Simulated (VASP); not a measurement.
# W7S16 (a cell with a defect) in VASP: settings compared, part 2 of 3

VASP 6.6.1.

### Step 3. Single point, PBEsol, collinear spin, ferromagnetic start

File INCAR:

```
  PREC = Accurate
  ENCUT = 350
  EDIFF = 1E-5
  ISMEAR = 0
  SIGMA = 0.03
  LREAL = Auto
  LASPH = T
  NELM = 120
  ALGO = Normal
  ISIF = 2
  LWAVE = F
  LCHARG = F
  ISPIN = 2
  MAGMOM = 0 0 0 0 0 0 0 0 0 0 0 0.33 0.33 0.33 0 0 0 0 0 0.33 0.33 0.33 0
  LORBIT = 11
  LMAXMIX = 4
  GGA = PS
  ISYM = 0
  KPAR = 4
```

File KPOINTS:

```
Automatic mesh
0
Gamma
  3 3 2
```

File POSCAR:

```
W7S16                                   
1.0
    6.3064000000      0.0000000000      0.0000000000
   -3.1532000000      5.4615026064      0.0000000000
    0.0000000000      0.0000000000     12.3230000000
  W               S             
     7    16
Direct
     0.1771506134025024    0.8409721136414573    0.2502738557605926
     0.6600889549025040    0.3249395531950378    0.2497920519662818
     0.6608804553168719    0.8409238851361396    0.2505857771280570
     0.3337860276816839    0.1669226493161504    0.7501748566498880
     0.3337040406137868    0.6669051481322475    0.7502554827349326
     0.8338013837364395    0.1669189707087598    0.7501817329051209
     0.8336957549110013    0.6669147962461223    0.7502478524203655
     0.1671394975741160    0.3336980953088542    0.6233829077430999
     0.1670894144387585    0.8335658074901414    0.6232726549598593
     0.6671200945495419    0.3335311366659430    0.6232681530904689
     0.6669566334938563    0.8334706438750920    0.6232404764682387
     0.3306369951306403    0.1720419940258068    0.1257402692338762
     0.3363834546721210    0.6759667711245670    0.1224762715625558
     0.8334429050742788    0.1707436642345659    0.1249104832045659
     0.8333654411781360    0.6697742184694874    0.1270119851808412
     0.1670329206751053    0.3335228446248995    0.8770858235189122
     0.1671397544556909    0.8337423646125665    0.8772155126758974
     0.6671287877075623    0.3335674597071047    0.8772576959265066
     0.6670954745815001    0.8337072285124355    0.8771922471917962
     0.3337121059015805    0.1660321957700346    0.3771072633006525
     0.3300270727145486    0.6625620635178840    0.3740903423899515
     0.8306185797432241    0.1671760712780540    0.3763211221318825
     0.8331156375445402    0.6684903244066546    0.3735081818556499
```

Potentials or basis: VASP PAW PBE potentials, release 64 (W_sv, S).

Run with:

```
cat potpaw_PBE.64/W_sv/POTCAR potpaw_PBE.64/S/POTCAR > POTCAR
mpirun -np 4 vasp_std > vasp.out
```

OUTCAR:

```text
PREC = Accurate
   ENCUT = 350
   EDIFF = 1E-5
   ISMEAR = 0
   LREAL = Auto
   LASPH = T
   NELM = 120
   ISIF = 2
   ISPIN = 2
   LORBIT = 11
   GGA = PS
   ISYM = 0

 ion  position               nearest neighbor table
   1  0.177  0.841  0.250-  20 2.37  21 2.37  13 2.37  12 2.37  15 2.42  23 2.42   2 3.05   3 3.05
                             3 3.26   2 3.26
   2  0.660  0.325  0.250-  14 2.36  12 2.36  20 2.37  22 2.38  15 2.42  23 2.42   1 3.05   3 3.05
                             3 3.25   1 3.26
   3  0.661  0.841  0.251-  22 2.36  21 2.36  13 2.37  14 2.38  23 2.42  15 2.42   1 3.05   2 3.05
                             2 3.25   1 3.26
   4  0.334  0.167  0.750-   8 2.40  10 2.40   9 2.40  16 2.40  17 2.40  18 2.40   7 3.15   5 3.15
                             6 3.15   6 3.15   5 3.15   7 3.15
   5  0.334  0.667  0.750-   8 2.40  16 2.40   9 2.40  19 2.40  11 2.40  17 2.40   6 3.15   4 3.15
                             7 3.15   7 3.15   4 3.15   6 3.15
   6  0.834  0.167  0.750-   8 2.40  16 2.40  10 2.40  19 2.40  11 2.40  18 2.40   5 3.15   7 3.15
                             4 3.15   4 3.15   7 3.15   5 3.15
   7  0.834  0.667  0.750-  19 2.40  11 2.40  10 2.40   9 2.40  18 2.40  17 2.40   4 3.15   6 3.15
                             5 3.15   5 3.15   6 3.15   4 3.15
   8  0.167  0.334  0.623-   6 2.40   5 2.40   4 2.40
   9  0.167  0.834  0.623-   4 2.40   5 2.40   7 2.40
  10  0.667  0.334  0.623-   6 2.40   4 2.40   7 2.40
  11  0.667  0.833  0.623-   5 2.40   7 2.40   6 2.40
  12  0.331  0.172  0.126-   2 2.36   1 2.37
  13  0.336  0.676  0.122-   1 2.37   3 2.37
  14  0.833  0.171  0.125-   2 2.36   3 2.38
  15  0.833  0.670  0.127-   1 2.42   2 2.42   3 2.42
  16  0.167  0.334  0.877-   6 2.40   5 2.40   4 2.40
  17  0.167  0.834  0.877-   4 2.40   5 2.40   7 2.40
  18  0.667  0.334  0.877-   7 2.40   6 2.40   4 2.40
  19  0.667  0.834  0.877-   6 2.40   5 2.40   7 2.40
  20  0.334  0.166  0.377-   1 2.37   2 2.37
  21  0.330  0.663  0.374-   3 2.36   1 2.37
  22  0.831  0.167  0.376-   3 2.36   2 2.38
  23  0.833  0.668  0.374-   1 2.42   3 2.42   2 2.42

IMPORTANT INFORMATION: All symmetrisations will be switched off!
NOSYMM: (Re-)initialisation of all symmetry stuff for point group C_1.

----------------------------------------------------------------------------------------

                                     Primitive cell

  volume of cell :     424.4339

  direct lattice vectors                    reciprocal lattice vectors
     6.306400000  0.000000000  0.000000000     0.158569073  0.091549897  0.000000000
    -3.153200000  5.461502606  0.000000000     0.000000000  0.183099794  0.000000000
     0.000000000  0.000000000 12.323000000     0.000000000  0.000000000  0.081149071

  length of vectors
     6.306400000  6.306400000 12.323000000     0.183099794  0.183099794  0.081149071

  position of ions in fractional coordinates (direct lattice)
     0.177150613  0.840972114  0.250273856
     0.660088955  0.324939553  0.249792052
     0.660880455  0.840923885  0.250585777
     0.333786028  0.166922649  0.750174857
     0.333704041  0.666905148  0.750255483
     0.833801384  0.166918971  0.750181733
[... 15 lines left out ...]
     0.830618580  0.167176071  0.376321122
     0.833115638  0.668490324  0.373508182

  ion indices of the primitive-cell ions
   primitive index   ion index
                 1           1
                 2           2
                 3           3
                 4           4
                 5           5
                 6           6
[... 15 lines left out ...]
                22          22
[... 73 lines left out ...]
   ISMEAR =     0;   SIGMA  =   0.03  broadening in eV -4-tet -1-fermi 0-gaus
   EFERMI_NEDOS =   21; number of points for ismear=-14 and -15
   IALGO  =     38    algorithm
   IMIX   =      4    mixing-type and parameters
     AMIX     =   0.40;   BMIX     =  1.00
     AMIX_MAG =   1.60;   BMIX_MAG =  1.00
  volume/ion in A,a.u.               =      18.45       124.53
  Fermi-wavevector in a.u.,A,eV,Ry     =   1.261069  2.383074 21.637263  1.590294
  Thomas-Fermi vector in A             =   2.394546
   LORBIT       =     11    0 simple, 1 ext, 2 COOP (PROOUT), +10 PAW based schemes
   GGA     = PS    functional components
   LHFCALC =     F    Hartree Fock is set to
   AEXX    =    0.0000 exact exchange contribution
   IVDW    =     0    specifies the selected vdW correction
   LEPSILON=     F    determine dielectric tensor
   LRPA    =     F    only Hartree local field effects (RPA)
 spin polarized calculation
 Gauss-broadening in eV      SIGMA  =   0.03
  energy-cutoff  :      350.00
  volume of cell :      424.43
 maximum number of plane-waves:      6374
 NGX is ok and might be reduce to    40
   NGX = 19   NGY = 19   NGZ = 37

 number of electron     194.0000030 magnetization       0.0478335

 number of electron     194.0000030 magnetization      -0.1022041

 Free energy of the ion-electron system (eV)
  ---------------------------------------------------
  ext. energy  EPLUGINS =         0.00000000
  ---------------------------------------------------
  free energy    TOTEN  =      -181.85614077 eV

  energy without entropy =     -181.84656924  energy(sigma->0) =     -181.85135501

 E-fermi :   6.5288     XC(G=0): -10.8517

 val. band max:        6.5268037274   @ k =   0.0000   0.3333   0.5000
 cond. band min:       6.5372574614   @ k =   0.0000   0.3333   0.0000
 fundamental gap:      0.0104537340
 Fermi energy:         6.5288408817

 spin component 1

 k-point     1 :       0.0000    0.0000    0.0000
  band No.  band energies     occupation
      1     -68.1361      1.00000
      2     -68.1211      1.00000
      3     -68.1188      1.00000
      4     -67.7706      1.00000
      5     -67.7523      1.00000
      6     -67.7522      1.00000
[... 1109 lines left out ...]
    108       8.7405      0.00000
    109       8.9823      0.00000
 Fermi energy:         6.5288408817

 spin component 2

 k-point     1 :       0.0000    0.0000    0.0000
  band No.  band energies     occupation
      1     -68.1128      1.00000
      2     -68.0981      1.00000
      3     -68.0948      1.00000
      4     -67.7709      1.00000
      5     -67.7525      1.00000
      6     -67.7525      1.00000
[... 1109 lines left out ...]
    108       8.7541      0.00000
    109       8.9831      0.00000
 [bands above 109 left out]

------------------------ aborting loop because EDIFF is reached ----------------------------------------

  FORCE on cell =-STRESS in cart. coord.  units (eV):
  Direction    XX          YY          ZZ          XY          YZ          ZX
  --------------------------------------------------------------------------------------
  -------------------------------------------------------------------------------------
  Total       -1.6744520     -1.6689427      1.2893423      0.0236050     -1.4506813      0.4567637
  in kB       -6.3208164     -6.3000194      4.8670827      0.0891055     -5.4761141      1.7242175
  external PRESSURE =      -2.5845844 kB  Pullay stress =       0.0000000 kB

 VOLUME and BASIS-vectors are now :
 -----------------------------------------------------------------------------
  energy-cutoff  :      350.00
  volume of cell :      424.43
      direct lattice vectors                 reciprocal lattice vectors
     6.306400000  0.000000000  0.000000000     0.158569073  0.091549897  0.000000000
    -3.153200000  5.461502606  0.000000000     0.000000000  0.183099794  0.000000000
     0.000000000  0.000000000 12.323000000     0.000000000  0.000000000  0.081149071

 POSITION                                       TOTAL-FORCE (eV/Angst)
 -----------------------------------------------------------------------------------
     -1.53457      4.59297      3.08412         0.196545      0.110832      0.056428
      3.13819      1.77466      3.07819         0.012850     -0.142969     -0.229932
      1.51618      4.59271      3.08797        -0.171597      0.092218      0.175571
      1.57865      0.91165      9.24440        -0.000363      0.006290      0.025099
      0.00159      3.64230      9.24540         0.000275      0.008395     -0.001217
      4.73196      0.91163      9.24449        -0.011093     -0.000632      0.015169
[... 15 lines left out ...]
      4.71107      0.91303      4.63741        -0.014478     -0.175736      0.025706
      3.14608      3.65096      4.60274        -0.026176     -0.002627      0.046419
 -----------------------------------------------------------------------------------
    total drift:                                0.002713     -0.002690     -0.009418

  FREE ENERGIE OF THE ION-ELECTRON SYSTEM (eV)
  ---------------------------------------------------
  free  energy   TOTEN  =      -181.8561407742 eV

  energy  without entropy=     -181.8465692431  energy(sigma->0) =     -181.85135501

 total charge

# of ion       s       p       d       tot
------------------------------------------
    1        2.346   6.348   3.356  12.050
    2        2.347   6.348   3.355  12.049
    3        2.347   6.348   3.354  12.049
    4        2.326   6.338   3.415  12.078
    5        2.326   6.338   3.415  12.078
    6        2.326   6.338   3.415  12.078
[... 15 lines left out ...]
   22        1.367   2.284   0.000   3.651
   23        1.357   2.327   0.000   3.684
--------------------------------------------------
tot         38.092  81.497  23.724 143.313

 magnetization (x)

# of ion       s       p       d       tot
------------------------------------------
    1        0.001   0.002   0.050   0.053
    2        0.001   0.002   0.045   0.049
    3        0.001   0.002   0.050   0.053
    4       -0.000  -0.000  -0.001  -0.001
    5       -0.000   0.000  -0.001  -0.001
    6       -0.000  -0.000  -0.001  -0.001
[... 15 lines left out ...]
   22       -0.001  -0.040   0.000  -0.041
   23       -0.000  -0.001   0.000  -0.001
--------------------------------------------------
tot         -0.002  -0.207   0.142  -0.067
```

It took 14 min on 4 MPI ranks of Intel Xeon Platinum 8559C (Emerald Rapids), shared host; peak memory 0.65 GiB.

Results:

* Free energy: -181.8561 eV
* Pressure: -0.3 GPa
* Largest force: 0.271 eV/Å
* Band gap on the k mesh: none (metal or under the smearing width)
* Net moment: -0.10 μB per cell
* Site moments: W +0.05, -0.00; S +0.00, -0.00, -0.04, -0.03 μB
* Valence electrons inside the program's atomic spheres: W 12.05, 12.08; S 3.70, 3.65, 3.69, 3.68

Forces on the atoms (eV/Å):
```
W    0.197  0.111  0.056
W    0.013 -0.143 -0.230
W   -0.172  0.092  0.176
W    0.000  0.006  0.025
W    0.000  0.008 -0.001
W   -0.011 -0.001  0.015
W    0.007  0.001  0.000
S    0.001 -0.004 -0.023
S    0.000  0.001 -0.024
S   -0.004  0.006 -0.015
S   -0.003  0.007 -0.023
S   -0.072  0.092 -0.005
S   -0.005  0.255 -0.037
S   -0.065  0.113 -0.014
S   -0.018 -0.034 -0.057
S    0.003  0.001  0.011
S   -0.001 -0.004  0.010
S   -0.005 -0.006  0.011
S    0.000 -0.004  0.010
S    0.178 -0.147  0.045
S   -0.002 -0.171 -0.002
S   -0.014 -0.176  0.026
S   -0.026 -0.003  0.046
```

Caveat: the k mesh is coarse (spacing up to 0.38 Å⁻¹), so the values aren't converged; the PAW data sets were made with another functional, which shifts forces and pressure a little.

### Step 4. Single point, LDA, collinear spin, ferromagnetic start

INCAR, as its differences from that of step 3:

```diff
@@ -15,4 +15,4 @@
   LORBIT = 11
+  NUPDOWN = 2
   LMAXMIX = 4
-  GGA = PS
   ISYM = 0
```

KPOINTS is that of step 3.

POSCAR is that of step 3.

Potentials or basis: VASP PAW LDA potentials, release 64 (W_sv, S).

Run with:

```
cat potpaw_LDA.64/W_sv/POTCAR potpaw_LDA.64/S/POTCAR > POTCAR
mpirun -np 4 vasp_std > vasp.out
```

OUTCAR:

```text
PREC = Accurate
   ENCUT = 350
   EDIFF = 1E-5
   ISMEAR = 0
   LREAL = Auto
   LASPH = T
   NELM = 120
   ISIF = 2
   ISPIN = 2
   LORBIT = 11
   NUPDOWN = 2
   ISYM = 0

 ion  position               nearest neighbor table
   1  0.177  0.841  0.250-  20 2.37  21 2.37  13 2.37  12 2.37  15 2.42  23 2.42   2 3.05   3 3.05
                             3 3.26   2 3.26
   2  0.660  0.325  0.250-  14 2.36  12 2.36  20 2.37  22 2.38  15 2.42  23 2.42   1 3.05   3 3.05
                             3 3.25   1 3.26
   3  0.661  0.841  0.251-  22 2.36  21 2.36  13 2.37  14 2.38  23 2.42  15 2.42   1 3.05   2 3.05
                             2 3.25   1 3.26
   4  0.334  0.167  0.750-   8 2.40  10 2.40   9 2.40  16 2.40  17 2.40  18 2.40   7 3.15   5 3.15
                             6 3.15   6 3.15   5 3.15   7 3.15
[... 2475 lines left out ...]
      0.00159      3.64230      9.24540         0.000110      0.004108      0.009272
      4.73196      0.91163      9.24449        -0.006959      0.001955      0.012532
[... 15 lines left out ...]
      4.71107      0.91303      4.63741        -0.051420     -0.037256     -0.108110
      3.14608      3.65096      4.60274        -0.001211     -0.004845     -0.167706
 -----------------------------------------------------------------------------------
    total drift:                                0.002935     -0.003654     -0.009111

  FREE ENERGIE OF THE ION-ELECTRON SYSTEM (eV)
  ---------------------------------------------------
  free  energy   TOTEN  =      -189.1766839029 eV

  energy  without entropy=     -189.1732355816  energy(sigma->0) =     -189.17495974

 total charge

# of ion       s       p       d       tot
------------------------------------------
    1        2.346   6.342   3.384  12.072
    2        2.346   6.342   3.384  12.072
    3        2.346   6.342   3.383  12.071
    4        2.325   6.334   3.438  12.097
    5        2.325   6.334   3.438  12.097
    6        2.325   6.334   3.438  12.097
[... 15 lines left out ...]
   22        1.371   2.294   0.000   3.665
   23        1.361   2.335   0.000   3.695
--------------------------------------------------
tot         38.155  81.591  23.904 143.650

 magnetization (x)

# of ion       s       p       d       tot
------------------------------------------
    1        0.001   0.007   0.129   0.137
    2        0.001   0.007   0.127   0.135
    3        0.001   0.007   0.126   0.134
    4        0.001   0.000   0.016   0.017
    5        0.001   0.000   0.016   0.017
    6        0.001   0.000   0.016   0.017
[... 15 lines left out ...]
   22        0.004   0.129   0.000   0.133
   23        0.000   0.018   0.000   0.018
--------------------------------------------------
tot          0.032   0.846   0.442   1.320
```

OSZICAR:

```text
N       E                     dE             d eps       ncg     rms          rms(c)
DAV:   1     0.174010571533E+04    0.17401E+04   -0.83853E+04  5320   0.123E+03
DAV:   2    -0.576611755330E+02   -0.17978E+04   -0.17390E+04  5498   0.381E+02
DAV:   3    -0.195236419172E+03   -0.13758E+03   -0.13371E+03  5656   0.103E+02
DAV:   4    -0.200070781626E+03   -0.48344E+01   -0.47890E+01  5608   0.193E+01
DAV:   5    -0.200251146137E+03   -0.18036E+00   -0.17993E+00  6104   0.356E+00    0.732E+01
DAV:   6    -0.191816244618E+03    0.84349E+01   -0.57762E+01  5612   0.231E+01    0.329E+01
DAV:   7    -0.191311616002E+03    0.50463E+00   -0.34452E+01  5286   0.149E+01    0.165E+01
DAV:   8    -0.189191083843E+03    0.21205E+01   -0.64830E+00  5451   0.748E+00    0.506E+00
DAV:   9    -0.189186685010E+03    0.43988E-02   -0.87098E-01  5707   0.234E+00    0.169E+00
DAV:  10    -0.189180236573E+03    0.64484E-02   -0.60803E-02  5811   0.736E-01    0.936E-01
DAV:  11    -0.189176993323E+03    0.32433E-02   -0.11477E-02  6027   0.350E-01    0.446E-01
DAV:  12    -0.189176848742E+03    0.14458E-03   -0.31732E-03  5691   0.219E-01    0.163E-01
DAV:  13    -0.189176712154E+03    0.13659E-03   -0.11486E-03  5835   0.142E-01    0.728E-02
DAV:  14    -0.189176687128E+03    0.25025E-04   -0.17486E-04  6040   0.558E-02    0.478E-02
DAV:  15    -0.189176683903E+03    0.32255E-05   -0.46143E-05  5424   0.219E-02
   1 F= -.18917668E+03 E0= -.18917496E+03  d E =-.344832E-02  mag=     1.9999
```

Run time: 6.4 min. Hardware: 4 MPI ranks of Intel Xeon Platinum 8559C (Emerald Rapids), shared host; peak memory 0.51 GiB.

What came out:

```
Free energy                                           : -189.1767 eV
Pressure                                              : -2.7 GPa
Largest force                                         : 0.188 eV/Å
Net moment                                            : 2.00 μB per cell
Site moments                                          : W +0.14, +0.13, +0.02, +0.01; S +0.01, +0.00, +0.13, +0.02 μB
Valence electrons inside the program's atomic spheres : W 12.07, 12.10; S 3.71, 3.67, 3.66, 3.69
```

Forces on the atoms (eV/Å):
```
W   -0.026 -0.005  0.006
W    0.006  0.023 -0.012
W    0.010 -0.010  0.008
W   -0.004  0.008  0.016
W    0.000  0.004  0.009
W   -0.007  0.002  0.013
W    0.007  0.001  0.000
S    0.001 -0.004  0.173
S   -0.002 -0.004  0.172
S   -0.002  0.008  0.176
S    0.000  0.003  0.174
S    0.062 -0.027  0.119
S   -0.004  0.058  0.119
S   -0.047 -0.037  0.110
S   -0.002 -0.005  0.157
S    0.003  0.002 -0.185
S   -0.005 -0.003 -0.184
S   -0.005 -0.002 -0.188
S    0.004 -0.003 -0.182
S    0.063 -0.031 -0.108
S    0.002  0.065 -0.119
S   -0.051 -0.037 -0.108
S   -0.001 -0.005 -0.168
```

Caveat: the k mesh is coarse (spacing up to 0.38 Å⁻¹), so the values aren't converged; the total moment is fixed, so each spin has its own Fermi level. The run has no spin-orbit coupling, so splittings on W are missing.

[end of part 2 of 3]
